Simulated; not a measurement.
A run on OsRu: DFT, PBE, norm-conserving pseudopotentials, the program's default files, scalar-relativistic.

Command: `dft run input.yaml --threads 1 --pin off --max-ram 2048MiB --backend cpu --events-out ev --progress --plain --runs-dir out`

```yaml
crystal:
  lattice:
    - [2.7270104592, 0.0, 0.0]
    - [-1.3635052296, 2.3616603341, 0.0]
    - [0.0, 0.0, 4.30032006]
  atoms:
    - { symbol: Ru, position: [-0.02, -0.01, -0.015] }
    - { symbol: Os, position: [0.3533333333, 0.6766666667, 0.515] }
kpoints:
  mp_grid: { grid: [13, 13, 7] }
scf:
  occupations: { method: fermi_dirac, width: 0.05 }
hamiltonian:
  xc: pbe
  pseudopotentials: { kind: nc }
output:
  forces: true
  stress: true
  eigenvalues: true
  efg: { contact_densities: true }
  populations: true
```

Question: How does the run end?

Answer: It is refused before any iteration. The log ends:
```
Error: output.efg without hamiltonian.pseudopotentials.kind: paw|paw_fr|all_electron or hamiltonian.pseudopotentials.kind: all_electron — the all-electron EFG reconstruction needs the PAW one-centre densities; drop the efg request, or set kind: paw (paw_fr under spin-orbit coupling) (under a functional that reads the kinetic-energy density, kind: paw is refused in some combinations and carries risks of its own in the rest: see hamiltonian.xc for the refusals and hamiltonian.pseudopotentials.kind for the risks, both in the input reference; kind: paw is refused beside gw.static_remainder)
```

Run time: the run behind this (2 atoms in its input) lasted 0.03 s of wall time on one thread of Arm Neoverse N1. The host was shared with other jobs. The program was a development build.
